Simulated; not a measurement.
Input of a run:

The input input.yaml:

```yaml
crystal:
  lattice:
    - [0.0, 2.383, 2.383]
    - [2.383, 0.0, 2.383]
    - [2.383, 2.383, 0.0]
  atoms:
    - { symbol: Lu, position: [0.0, 0.0, 0.0] }
    - { symbol: "N", position: [0.5, 0.5, 0.5] }
hamiltonian:
  xc: lda
  pseudopotentials: { kind: paw }
kpoints:
  mp_grid: { grid: [10, 10, 10] }
scf:
  occupations: { method: fermi_dirac, width: 0.05 }
output:
  forces: true
  stress: true
  eigenvalues: true
relax:
  f_tol: 0.01
  max_steps: 40
  cell: { stress_tol: 0.05 }
```

Potentials or basis: built-in PAW.

Launch:

```console
$ dft run input.yaml --threads 2 --pin off --max-ram 5632MiB --backend cpu --events-out ev --progress --plain --runs-dir out
```

Estimate the relaxed cell.

a = 3.292 Å, b = 3.292 Å, c = 3.292 Å, α = 60.00°, β = 60.00°, γ = 60.00°.

What does it give for the band gap on the k mesh?

None (metal or under the smearing width).

Final structure:
```
Lu N
1.0
     0.00000    2.32797    2.32797
     2.32797    0.00000    2.32797
     2.32797    2.32797    0.00000
Lu N
1 1
Direct
  0.00000 0.00000 0.00000
  0.50000 0.50000 0.50000
```

 Zero-point motion and thermal expansion aren't in these numbers.

Cost: the LDA cell relaxation behind this (2 atoms in its input) took 6.2 s on 2 threads of Intel Xeon Platinum 8488C (Sapphire Rapids), with a peak memory of 0.35 GiB. The host was shared, so the time is rough. The program was a development build.
